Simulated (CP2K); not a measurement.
# NaFeO2 (R-3m) in CP2K: notebook

Runs on NaFeO2. Level: PBE. Tasks: single point.

Everything below comes from runs of CP2K 2026.2. Logs are shortened: lines on timing, memory, paths and dates and some standing lists are left out, and cuts for length are marked.

## Step 1: The structure

Symmetry: R-3m, No. 166, trigonal system. The conventional cell has a = 3.018 Å, b = 3.018 Å, c = 16.011 Å, α = 90.00°, β = 90.00°, γ = 120.00°. Fe (site symmetry -3m) has 6 O at 2.06 Å as nearest neighbours. Na (site symmetry -3m) has 6 O at 2.35 Å as nearest neighbours. O (site symmetry 3m) has 3 Fe at 2.06 Å and 3 Na at 2.35 Å as nearest neighbours.

The cell is a database's computed one.

## Step 2: Single point, PBE, collinear spin, ferromagnetic start

The input, nafeo2_scf.inp:

```
&GLOBAL
  PROJECT nafeo2_scf
  RUN_TYPE ENERGY_FORCE
  PRINT_LEVEL LOW
&END GLOBAL
&FORCE_EVAL
  METHOD QS
  STRESS_TENSOR ANALYTICAL
  &DFT
    BASIS_SET_FILE_NAME BASIS_MOLOPT_UZH
    POTENTIAL_FILE_NAME POTENTIAL_UZH
    UKS T
    MULTIPLICITY 4
    &MGRID
      CUTOFF 1350
      REL_CUTOFF 60
      NGRIDS 5
    &END MGRID
    &QS
      METHOD GPW
      EPS_DEFAULT 1.0E-10
    &END QS
    &KPOINTS
      SCHEME MONKHORST-PACK 8 8 8
      GAMMA_CENTERED T
      SYMMETRY T
      SYMMETRY_BACKEND SPGLIB
    &END KPOINTS
    &SCF
      SCF_GUESS ATOMIC
      EPS_SCF 1.0E-6
      MAX_SCF 150
      ADDED_MOS 17 20
      CHOLESKY OFF
      EPS_EIGVAL 1.0E-7
      &DIAGONALIZATION ON
        ALGORITHM STANDARD
      &END DIAGONALIZATION
      &MIXING ON
        METHOD PULAY_MIXING
        ALPHA 0.4
        BETA 1.5
        NBUFFER 6
      &END MIXING
      &SMEAR ON
        METHOD FERMI_DIRAC
        ELECTRONIC_TEMPERATURE [K] 580.226
        FIXED_MAGNETIC_MOMENT 2.01
      &END SMEAR
    &END SCF
    &XC
      &XC_FUNCTIONAL PBE
      &END XC_FUNCTIONAL
    &END XC
    &PRINT
      &KPOINTS ON
      &END KPOINTS
      &MULLIKEN ON
      &END MULLIKEN
      &MO ON
        ENERGIES T
        OCCUPATION_NUMBERS T
        &EACH
          QS_SCF 0
        &END EACH
        ADD_LAST NUMERIC
      &END MO
      &LOWDIN ON
      &END LOWDIN
      &HIRSHFELD ON
        SHAPE_FUNCTION DENSITY
      &END HIRSHFELD
    &END PRINT
  &END DFT
  &SUBSYS
    &CELL
      A 5.6142918612 0.0000000000 0.0000000000
      B 4.8031156366 2.9069491367 0.0000000000
      C 4.8031156367 1.3402963124 2.5795269098
      PERIODIC XYZ
    &END CELL
    &COORD
      SCALED
      Fe  0.5000000000 0.5000000000 0.5000000000
      Na  0.0000000000 0.0000000000 0.0000000000
      O   0.2348611600 0.2348611600 0.2348611600
      O   0.7651388400 0.7651388400 0.7651388400
    &END COORD
    &KIND Fe
      BASIS_SET DZVP-MOLOPT-PBE-GTH-q16
      POTENTIAL GTH-PBE-q16
      MAGNETIZATION 3.0
    &END KIND
    &KIND Na
      BASIS_SET DZVP-MOLOPT-PBE-GTH-q9
      POTENTIAL GTH-PBE-q9
    &END KIND
    &KIND O
      BASIS_SET DZVP-MOLOPT-PBE-GTH-q6
      POTENTIAL GTH-PBE-q6
    &END KIND
    &PRINT
      &ATOMIC_COORDINATES ON
      &END ATOMIC_COORDINATES
      &CELL ON
      &END CELL
      &SYMMETRY ON
      &END SYMMETRY
    &END PRINT
  &END SUBSYS
  &PRINT
    &FORCES ON
    &END FORCES
    &STRESS_TENSOR ON
    &END STRESS_TENSOR
  &END PRINT
&END FORCE_EVAL
```

Potentials or basis: POTENTIAL_UZH Fe GTH-PBE-q16, Na GTH-PBE-q9, O GTH-PBE-q6; DZVP-MOLOPT-PBE-GTH basis.

On the command line:

```sh
OMP_NUM_THREADS=1 cp2k.psmp -i nafeo2_scf.inp -o nafeo2_scf.out
```

nafeo2_scf.out:

```text

 CP2K| version string:                                       CP2K version 2026.2
 CP2K| Input file name                                            nafeo2_scf.inp

 GLOBAL| Force Environment number                                              1
 GLOBAL| Basis set file name                                    BASIS_MOLOPT_UZH
 GLOBAL| Potential file name                                       POTENTIAL_UZH
 GLOBAL| MM Potential file name                                     MM_POTENTIAL
 GLOBAL| Coordinate file name                                      __STD_INPUT__
 GLOBAL| Method name                                                        CP2K
 GLOBAL| Project name                                                 nafeo2_scf
 GLOBAL| Run type                                                   ENERGY_FORCE
 GLOBAL| FFT library                                                       FFTW3
 GLOBAL| Diagonalization library                                       ScaLAPACK
 GLOBAL| Cholesky decomposition library                                ScaLAPACK
 GLOBAL| DGEMM library                                                      BLAS
 GLOBAL| Direct generalized diagonalization requested                          F
 GLOBAL| Matrix multiplication library                                 ScaLAPACK
 GLOBAL| Global print level                                                  LOW
 GLOBAL| Total number of message passing processes                             1
 GLOBAL| Number of threads for this process                                    1
 GLOBAL| CPU model name                                                  UNKNOWN

 CELL| Volume [angstrom^3]:                                            42.099068
 CELL| Vector a [angstrom]:       5.614     0.000     0.000   |a| =     5.614292
 CELL| Vector b [angstrom]:       4.803     2.907     0.000   |b| =     5.614292
 CELL| Vector c [angstrom]:       4.803     1.340     2.580   |c| =     5.614292
 CELL| Angle (b,c), alpha [degree]:                                    31.183230
 CELL| Angle (a,c), beta  [degree]:                                    31.183230
 CELL| Angle (a,b), gamma [degree]:                                    31.183230
 CELL| Numerically orthorhombic:                                              NO
 CELL| Periodicity                                                           XYZ

 CELL_REF| Volume [angstrom^3]:                                        42.099068
 CELL_REF| Vector a [angstrom     5.614     0.000     0.000   |a| =     5.614292
 CELL_REF| Vector b [angstrom     4.803     2.907     0.000   |b| =     5.614292
 CELL_REF| Vector c [angstrom     4.803     1.340     2.580   |c| =     5.614292
 CELL_REF| Angle (b,c), alpha [degree]:                                31.183230
 CELL_REF| Angle (a,c), beta  [degree]:                                31.183230
 CELL_REF| Angle (a,b), gamma [degree]:                                31.183230
 CELL_REF| Numerically orthorhombic:                                          NO
 CELL_REF| Periodicity                                                       XYZ

 GENERATE|  Preliminary Number of Bonds generated:                             0
 GENERATE|  Achieved consistency in connectivity generation.

 *******************************************************************************
 *******************************************************************************
 **            Copyright (C) by CP2K developers group (2000-2026)             **
 *******************************************************************************

 TOTAL NUMBERS AND MAXIMUM NUMBERS

  Total number of            - Atomic kinds:                                   3
                             - Atoms:                                          4
                             - Shell sets:                                     4
                             - Shells:                                        23
                             - Primitive Cartesian functions:                 23
                             - Cartesian basis functions:                     68
                             - Spherical basis functions:                     61

  Maximum angular momentum of- Orbital basis functions:                        3
                             - Local part of the GTH pseudopotential:          2
                             - Non-local part of the GTH pseudopotential:      3

 MODULE QUICKSTEP: ATOMIC COORDINATES IN ANGSTROM

   Atom Kind Element         X             Y             Z       Z(eff)     Mass
      1    1 Fe   26      7.610262      2.123623      1.289763  16.0000  55.8450
      2    2 Na   11      0.000000      0.000000      0.000000   9.0000  22.9898
      3    3 O     8      3.574710      0.997513      0.605831   6.0000  15.9994
      4    3 O     8     11.645813      3.249732      1.973696   6.0000  15.9994

 Crystal Symmetry Information
       International Symbol:                                                R-3m
       Point Group Symbol:                                                   -3m
       Schoenflies Symbol:                                                 D3d^5
       Number of Symmetry Operations:                                         12

 SCF PARAMETERS         Density guess:                                    ATOMIC
[... 94 lines left out ...]
 Number of orbital functions:                                                 61
 Number of independent orbital functions:                                     61

 SCF WAVEFUNCTION OPTIMIZATION

  Step     Update method      Time    Convergence         Total energy    Change
  ------------------------------------------------------------------------------
     1 NoMix/Diag. 0.40E+00   12.2     1.20475678      -204.0494361442 -2.04E+02
     2 Pulay/Diag. 0.40E+00   17.2     0.09760180      -202.6989021331  1.35E+00
     3 Pulay/Diag. 0.40E+00   17.2     0.05172272      -202.9936407637 -2.95E-01
     4 Pulay/Diag. 0.40E+00   17.1     0.03515897      -204.2310282330 -1.24E+00
     5 Pulay/Diag. 0.40E+00   17.1     0.03660871      -203.4858312301  7.45E-01
     6 Pulay/Diag. 0.40E+00   17.3     0.00904696      -203.6500056171 -1.64E-01
     7 Pulay/Diag. 0.40E+00   17.3     0.02977206      -203.6237661942  2.62E-02
     8 Pulay/Diag. 0.40E+00   17.1     0.01960160      -203.6261588869 -2.39E-03
     9 Pulay/Diag. 0.40E+00   17.3     0.00586893      -203.6359646495 -9.81E-03
    10 Pulay/Diag. 0.40E+00   17.2     0.00130028      -203.6362073906 -2.43E-04
    11 Pulay/Diag. 0.40E+00   17.2     0.00221520      -203.6329086026  3.30E-03
[... 14 lines left out ...]
    26 Pulay/Diag. 0.40E+00   17.2     0.00022927      -203.6331943766  7.80E-06
    27 Pulay/Diag. 0.40E+00   17.2     0.00002383      -203.6330768349  1.18E-04
    28 Pulay/Diag. 0.40E+00   17.2     0.00001485      -203.6330973045 -2.05E-05
    29 Pulay/Diag. 0.40E+00   17.2     0.00005086      -203.6331419295 -4.46E-05
    30 Pulay/Diag. 0.40E+00   17.2     0.00002608      -203.6331763528 -3.44E-05
    31 Pulay/Diag. 0.40E+00   17.1     0.00000778      -203.6331947914 -1.84E-05
    32 Pulay/Diag. 0.40E+00   17.0     0.00000859      -203.6331862203  8.57E-06
    33 Pulay/Diag. 0.40E+00   17.0     0.00000490      -203.6331806203  5.60E-06
    34 Pulay/Diag. 0.40E+00   17.0     0.00000141      -203.6331786902  1.93E-06
    35 Pulay/Diag. 0.40E+00   17.1     0.00000019      -203.6331783252  3.65E-07

  *** SCF run converged in    35 steps ***

  Electronic density on regular grids:        -36.9999999735        0.0000000265
  Core density on regular grids:               36.9999999992       -0.0000000008
  Total charge density on r-space grids:        0.0000000257
  Total charge density g-space grids:           0.0000000257

  Overlap energy of the core charge distribution:               0.00000000000000
  Self energy of the core charge distribution:               -381.79365363312837
  Core Hamiltonian energy:                                    110.70291652481177
  Hartree energy:                                              95.04240288638509
  Exchange-correlation energy:                                -27.58367833444035
  Electronic entropic energy:                                  -0.00116576854928
  Fermi energy:                                                 0.28249967677814

  Total energy:                                              -203.63317832520380
  Total energy (extrapolated to T->0):                       -203.63259544092915

 MO| ALPHA EIGENVALUES AND OCCUPATION NUMBERS FOR K POINT 1
 MO|
 MO|  Index      Eigenvalue [a.u.]        Eigenvalue [eV]             Occupation
 MO|      1              -3.012859             -81.984061               1.000000
 MO|      2              -1.764419             -48.012290               1.000000
 MO|      3              -1.764419             -48.012290               1.000000
 MO|      4              -1.762844             -47.969436               1.000000
 MO|      5              -1.600773             -43.559240               1.000000
 MO|      6              -0.571802             -15.559532               1.000000
[... 588 lines left out ...]
 MO|     36               1.597409              43.467703               0.000000
 MO|     37               1.659499              45.157257               0.000000
 MO| Sum:                                                              17.060542
 MO| E(Fermi):            0.288658 a.u.          7.854778 eV

 [... the levels of further k-points ...]

  Integrated spin density:                                          2.9999999937
  Integrated absolute spin density:                                 3.0411189732

 !-----------------------------------------------------------------------------!
                     Mulliken Population Analysis

 #  Atom  Element  Kind  Atomic population (alpha,beta) Net charge  Spin moment
       1     Fe       1         9.020682     6.107058     0.872260     2.913624
       2     Na       2         4.109659     4.072577     0.817764     0.037083
       3     O        3         3.434829     3.410183    -0.845012     0.024646
       4     O        3         3.434829     3.410183    -0.845012     0.024646
 # Total charge and spin       20.000000    17.000000    -0.000000     3.000000

 !-----------------------------------------------------------------------------!

 !-----------------------------------------------------------------------------!
                           Hirshfeld Charges

  #Atom  Element  Kind  Ref Charge     Population       Spin moment  Net charge
      1       Fe     1      16.000    9.259   6.456            2.803      0.285
      2       Na     2       9.000    4.391   4.362            0.029      0.248
      3       O      3       6.000    3.175   3.091            0.084     -0.266
      4       O      3       6.000    3.175   3.091            0.084     -0.266

  Total Charge                                                           -0.000
 !-----------------------------------------------------------------------------!

 LOWDIN POPULATION ANALYSIS

 #  Atom  Element  Kind  Atomic population (alpha,beta) Net charge  Spin moment
       1     Fe       1         9.605464     6.752513    -0.357977     2.852951
       2     Na       2         4.277527     4.245737     0.476735     0.031790
       3     O        3         3.058504     3.000875    -0.059379     0.057630
       4     O        3         3.058504     3.000875    -0.059379     0.057630
 # Total charge and spin       20.000000    17.000000    -0.000000     3.000000

 ENERGY| Total FORCE_EVAL ( QS ) energy [hartree]           -203.633179066981540

 FORCES| Atomic forces [hartree/bohr]
 FORCES|   Atom     x               y               z               |f|
 FORCES|      1 -1.77771276E-10 -4.93919231E-11 -3.00150700E-11   1.86930718E-10
 FORCES|      2  6.98364006E-10  1.94872046E-10  1.18372362E-10   7.34642372E-10
 FORCES|      3 -1.06326064E-02 -2.96698775E-03 -1.80196647E-03   1.11849193E-02
 FORCES|      4  1.06326059E-02  2.96698760E-03  1.80196638E-03   1.11849187E-02
 FORCES| Sum     5.57692260E-12  1.79258908E-12  1.06744973E-12
 FORCES| Total atomic force                                       5.95440092E-12

 STRESS| Analytical stress tensor [bar]
 STRESS|                        x                   y                   z
 STRESS|      x       -8.01301622104E+03   6.92711720483E+03   4.20717790577E+03
 STRESS|      y        6.92711720483E+03  -3.09046236332E+04   1.17403226990E+03
 STRESS|      z        4.20717790577E+03   1.17403226990E+03  -3.21245965934E+04
 STRESS| 1/3 Trace                                            -2.36807454825E+04
 STRESS| Determinant                                          -5.78731540009E+12

 STRESS| Eigenvectors and eigenvalues of the analytical stress tensor [bar]
 STRESS|                        1                   2                   3
 STRESS| Eigenvalues  -3.28376512733E+04  -3.28375518271E+04  -5.36703334716E+03
 STRESS|      x           0.031054280276     -0.308798394554      0.950620420145
 STRESS|      y          -0.597801320602      0.756484339303      0.265264067442
 STRESS|      z           0.801042578621      0.576519727252      0.161108011367
```

Wall time 11 min (1 thread of Arm Neoverse V1, shared host); peak memory 2 GiB.

What came out:

```
Free energy       : -5541.1406 eV
Pressure          : -2.4 GPa
Largest force     : 0.575 eV/Å
Net moment        : 3.00 μB per cell
Absolute moment   : 3.04 μB per cell
Site moments      : Fe +2.91; Na +0.04; O +0.02 μB
Mulliken charges  : Fe +0.87; Na +0.82; O -0.85 e
Hirshfeld charges : Fe +0.28; Na +0.25; O -0.27 e
```

Forces in eV/Å, atoms in the order of the input:
```
Fe   0.000  0.000  0.000
Na   0.000  0.000  0.000
O   -0.547 -0.153 -0.093
O    0.547  0.153  0.093
```

Caveat: Mulliken charges move with the basis; the basis of atomic orbitals isn't converged, which shifts pressures, moduli and gaps; a cell with one magnetic atom can't hold antiferromagnetic order, which such compounds often take.

## Step 3: Single point, PBE, collinear spin, ferromagnetic start

nafeo2_scf.inp, as its differences from that of step 2:

```diff
@@ -47,3 +47,3 @@
         ELECTRONIC_TEMPERATURE [K] 580.226
-        FIXED_MAGNETIC_MOMENT 2.01
+        FIXED_MAGNETIC_MOMENT 3.99
       &END SMEAR
```

Potentials or basis: POTENTIAL_UZH Fe GTH-PBE-q16, Na GTH-PBE-q9, O GTH-PBE-q6; DZVP-MOLOPT-PBE-GTH basis.

On the command line:

```sh
OMP_NUM_THREADS=1 cp2k.psmp -i nafeo2_scf.inp -o nafeo2_scf.out
```

It took 10 min on 1 thread of Arm Neoverse V1, shared host; peak memory 2 GiB.

Results (log left out):

```
Free energy       : -5541.1406 eV
Pressure          : -2.4 GPa
Largest force     : 0.575 eV/Å
Net moment        : 3.00 μB per cell
Absolute moment   : 3.04 μB per cell
Site moments      : Fe +2.91; Na +0.04; O +0.02 μB
Mulliken charges  : Fe +0.87; Na +0.82; O -0.85 e
Hirshfeld charges : Fe +0.28; Na +0.25; O -0.27 e
```

Forces in eV/Å, atoms in the order of the input:
```
Fe   0.000  0.000  0.000
Na   0.000  0.000  0.000
O   -0.547 -0.153 -0.093
O    0.547  0.153  0.093
```

Stress tensor (GPa, compression positive):
```
-0.80  0.69  0.42
 0.69 -3.09  0.12
 0.42  0.12 -3.21
```

Caveat: Mulliken charges move with the basis; the basis of atomic orbitals isn't converged, which shifts pressures, moduli and gaps; a cell with one magnetic atom can't hold antiferromagnetic order, which such compounds often take.
